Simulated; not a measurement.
InGa₃N₄: pressure coefficient of the gap from its deformation potential

All numbers below come from an electronic-structure code, DFT r2SCAN, scalar-relativistic, plane waves, PAW. Cutoff 500 eV, mesh 12×12×4 in the first runs.

The relaxed cell is P3m1 with a = 3.267 Å, c = 10.719 Å. An equation of state gives B0 = 175.7 GPa at V0 = 12.384 Å³/atom, and gaps on the k mesh of 1.178 eV at 12.012 Å³/atom, 1.071 eV at 12.384 Å³/atom, 0.962 eV at 12.755 Å³/atom.

**Question.** Predict dE_g/dP at zero pressure, and compare with cells relaxed under pressure.

**Answer.** A parabola in ln V through the three points has the slope a = dE_g/d ln V = -3.59 eV at V0. Since dP = −B d ln V, dE_g/dP = −a/B = 20.4 meV/GPa. Separate runs under pressure gave gaps (over the zone) of 1.050 eV at -1.00 GPa, 1.071 eV at -0.01 GPa, 1.092 eV at 1.00 GPa, a slope of 20.8 meV/GPa at zero. The two routes agree within 0.3 meV/GPa. Compression widens this gap. Pressure coefficients of semilocal functionals are as a rule better than their gaps.

The gap rises on compression, as expected for a tetrahedrally bonded nitride. The conduction-band edge is probably an antibonding mix of cation s and N s states, which shorter bonds push up faster than the N 2p valence edge. The near match of 20.4 and 20.8 meV/GPa shows that the volume derivative and the bulk modulus are consistent with the relaxed cells, but it doesn't test the functional, which both routes share.

The gap of 1.071 eV is well below that known for InGaN alloys of this composition, chiefly because a semilocal functional underestimates it. The pressure coefficient is also lower than those measured for GaN and InN. The cell dimensions suggest a short-period stack of In and Ga layers, where a polarization field that grows under pressure could offset part of the widening; the functional's error in the gap is another possible cause. The slope describes only the difference between the band edges, so it gives no deformation potential for either edge alone.

Timing: 18 of the runs behind this (inputs of 8 atoms) needed 38 s to 2.7 min of wall time each (median 56 s), on 2 threads of AMD EPYC 7R43 (Zen 3) or Intel Xeon 6975P-C (Granite Rapids). Among them: r2SCAN fixed-volume relaxation (7 runs), 44 to 98 s each; r2SCAN cell relaxation, 2.7 min. Launch command: `dft run input.yaml --threads 2 --pin off --max-ram 5120MiB --backend cpu --events-out ev --progress --plain --runs-dir out`. This isn't a like-for-like benchmark. The hosts were shared with other jobs. The program was a development build.
